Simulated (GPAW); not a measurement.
Crystal: SnSe.

```xyz
2
Lattice="0.0000 3.0100 3.0100 3.0100 0.0000 3.0100 3.0100 3.0100 0.0000" Properties=species:S:1:pos:R:3 pbc="T T T"
Sn    0.0000    0.0000    0.0000
Se    3.0100    3.0100    3.0100
```

Measurements of this composition are mostly on another form, of space group No. 62.

| Property | Result |
| --- | --- |
| Program | GPAW 26.7.0 |
| Task | relaxation of cell and atoms |
| Functional | PBE |
| Dispersion | D4 |
| Potentials or basis | GPAW PAW data sets (gpaw-data 1.2.1) |
| Cutoff | 600 eV |
| Basis | pw |
| k mesh | 8 × 8 × 8 |
| Occupations | fermi-dirac, width 0.05 eV |
| Spin | no spin polarisation |

At the start: pressure -1.3 GPa; volume 27.27 Å³/atom.

Task: Where does the relaxation end?

Result: Over 4 steps the energy falls by 3.3 meV/atom and the volume is 26.51 Å³/atom (-2.8 %); space group Fm-3m (No. 225, to 0.05 Å).

The path:
```csv
step,energy change (eV),largest force (eV/Å),pressure (GPa),volume (Å³)
1,0.0000,0.0000,-1.34,54.54
2,-0.0021,0.0000,-1.15,54.28
3,-0.0065,0.0000,0.21,52.80
4,-0.0067,0.0000,-0.01,53.02
```

Final structure:
```xyz
2
Lattice="0.0000 2.9818 2.9818 2.9818 0.0000 2.9818 2.9818 2.9818 0.0000" Properties=species:S:1:pos:R:3 pbc="T T T"
Sn    0.0000    0.0000    0.0000
Se    2.9818    2.9818    2.9818
```

Caveat: the real-space grid changes only in steps as the cell moves.

The PBE+D4 cell relaxation behind this (2 atoms in its input) took 1.7 min on one thread of Arm Neoverse V2. The host was shared, so the time is rough.
